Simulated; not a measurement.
NbRu3, 4 atoms in the cell. It takes space group P-6m2 (No. 187, hexagonal). Conventional cell: a = 2.775 Å, b = 2.775 Å, c = 9.013 Å, α = 90.00°, β = 90.00°, γ = 120.00°. Around Ru (site symmetry 3m) lie 9 Ru at 2.66 to 2.78 Å and 3 Nb at 2.88 Å. Ru (site symmetry -6m2) has 12 Ru at 2.66 to 2.78 Å as nearest neighbours. Nb (site symmetry -6m2) is surrounded by 6 Nb at 2.78 Å and 6 Ru at 2.88 Å. The cell comes from a database or a generator and needn't be the stable form of this composition.

- Program: an electronic-structure code
- Task: band structure
- Functional: PBEsol
- Potentials or basis: built-in PAW
- Cutoff: 420 eV (not typed: the program's choice for these potentials)
- k mesh: 11 × 11 × 3
- Occupations: fermi-dirac, width 0.05 eV
- Spin: spin-orbit coupling, no magnetisation
- Path: [["G", "M", "K", "G", "A", "L", "H", "A"], ["L", "M"], ["K", "H"]]
- Points for each segment of the path: 14

Potentials or basis: built-in PAW.

Launch:

```console
$ dft run input.yaml --threads 2 --pin off --max-ram 5632MiB --backend cpu --events-out ev --progress --plain --runs-dir out
```

Hardware: 2 threads of Arm Neoverse V1, on a shared host.

Task: How long does it take, and how much memory?

Result: Run time: 85 s on 2 threads of Arm Neoverse V1, on a shared host, peak memory 0.8 GiB. Counts: scf iterations 11, plane waves 1195, k points 32, bands 71.
